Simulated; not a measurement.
Runs of the program on MgTe. It takes space group P6_3mc (No. 186, hexagonal). The conventional cell has a = 4.520 Å, b = 4.520 Å, c = 7.330 Å, α = 90.00°, β = 90.00°, γ = 120.00°. Te (site symmetry 3m) has 4 Mg at 2.74 to 2.82 Å as nearest neighbours. Around Mg (site symmetry 3m) lie 4 Te at 2.74 to 2.82 Å.

```csv
task,level,cell,k mesh,cutoff (eV),points for each segment of the path,mesh quality,gap on the mesh (eV),pressure (GPa),V0 of scaled cells (Å³/atom),B0 (GPa),largest force (eV/Å)
relaxation of cell and atoms,PBE0,relaxed,4 × 4 × 2,420,-,coarse,(c),0.0,-,-,-
equation of state,r2SCAN,as given,7 × 7 × 4,500,-,not flagged,-,-,33.84,37,-
band structure,LDA,as given,7 × 7 × 4,420,14,not flagged,2.32,(b),-,-,0.22
equation of state,PBEsol,as given,7 × 7 × 4,420,-,not flagged,-,-,33.41,(d),-
band structure,PBE,as given,7 × 7 × 4,420,14,not flagged,2.56,2.4,-,-,0.23
equation of state,LDA,as given,7 × 7 × 4,420,-,not flagged,-,-,32.33,39,-
band structure,PBEsol,as given,7 × 7 × 4,420,14,not flagged,2.43,(a),-,-,0.22
band structure,r2SCAN,as given,7 × 7 × 4,500,14,not flagged,3.27,1.7,-,-,0.24
```

Alike in all rows: potentials or basis built-in PAW; no spin polarisation; smearing fermi-dirac 0.05 eV.

**Question.** Estimate the missing entries.

**Answer.** (a) 1.2; (b) -0.1; (c) 3.96; (d) 36.

Caveats: some runs use coarse meshes; spin-orbit coupling is left out, which moves the levels of the heavy elements (some runs); the PAW data sets come from PBE, with cores solved anew for the run's functional, which leaves a small shift of forces and pressure (some runs); the cell was scaled at fixed shape and fractional positions, which overstates the stiffness of a crystal with free parameters, most of all of layers and chains (some runs); the plane-wave basis is chosen anew once the cell has moved, so the energies of steps on either side of that aren't comparable (some runs); the PAW data sets were made with another functional, which shifts forces and pressure a little (some runs).

A k mesh can miss the band edges, and the runs leave out spin-orbit coupling on Te.

Run times: 8 timed runs behind this (inputs of 4 atoms) took 37 s to 6.8 min of wall time each (median 56 s), on 1 to 2 threads of Intel Xeon at 2.3 GHz or Intel Xeon at 2.5 GHz (Skylake/Cascade Lake). Of these: PBEsol band structure, 37 s on one thread; PBE band structure, 39 s on one thread; LDA band structure, 54 s on one thread; PBEsol equation of state, 59 s on one thread; r2SCAN equation of state, 1.9 min on one thread; PBE0 cell relaxation, 6.8 min on 2 threads. Each time covers all that its run computed. The hosts were shared with other jobs. The program was a development build.
